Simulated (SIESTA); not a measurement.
A run of SIESTA 5.4.2 is set up as follows.

File TiH2.fdf:

```
SystemName                      TiH2
SystemLabel                     TiH2
NumberOfSpecies                 2
NumberOfAtoms                   3
%block ChemicalSpeciesLabel
  1  22 Ti
  2   1 H
%endblock ChemicalSpeciesLabel

LatticeConstant                 1.0 Ang
%block LatticeVectors
    -1.5965000000     1.5965000000     2.1335000000
     1.5965000000    -1.5965000000     2.1335000000
     1.5965000000     1.5965000000    -2.1335000000
%endblock LatticeVectors
AtomicCoordinatesFormat         Fractional
%block AtomicCoordinatesAndAtomicSpecies
     0.0039370000     0.0003040000    -0.0130440000  1  Ti
     0.2653150000     0.7578790000     0.5051310000  2  H
     0.7511400000     0.2563160000     0.5078050000  2  H
%endblock AtomicCoordinatesAndAtomicSpecies

%block kgrid.MonkhorstPack
   12   0   0  0.0
    0  12   0  0.0
    0   0  12  0.0
%endblock kgrid.MonkhorstPack
XC.Functional                   GGA
XC.Authors                      PBE
PAO.BasisSize                   DZP
PAO.EnergyShift                 0.003 Ry
Mesh.Cutoff                     800 Ry
OccupationFunction              FD
ElectronicTemperature           0.05 eV
MaxSCFIterations                120
SCF.MustConverge                false
SCF.Mixer.Method                Pulay
SCF.Mixer.Weight                0.25
SCF.Mixer.History               8
SCF.DM.Tolerance                5.0e-05
SCF.H.Tolerance                 1.0e-03 eV
WriteForces                     true
Charge.Mulliken                 end
%block PAO.Basis
  Ti 5
  n=3 0 2
    3.144 0.000
  n=4 0 2
    8.756 0.000
  n=3 1 2
    3.568 0.000
  n=4 1 1
    8.756
  n=3 2 2
    6.267 0.000
%endblock PAO.Basis
```

Potentials or basis: PseudoDojo 0.4 standard (PBE files), DZP (energy shift 0.003 Ry; two zetas on semicore shells).

Run with:

```console
$ siesta TiH2.fdf > TiH2.out 2>&1
```

(1) Predict the band gap on the k mesh.

(2) Estimate the largest force.

(3) Estimate the pressure.

## Answers

(1) none (metal or under the smearing width).

(2) 0.391 eV/Å.

(3) -1.4 GPa.

Caveat: the basis of atomic orbitals isn't converged, which shifts pressures, moduli and gaps.

A run of the PBE single point behind this (3 atoms in its input) took 2.2 min of wall time on one thread of Intel Xeon at 2.7 GHz. The host was shared, so the time is rough.
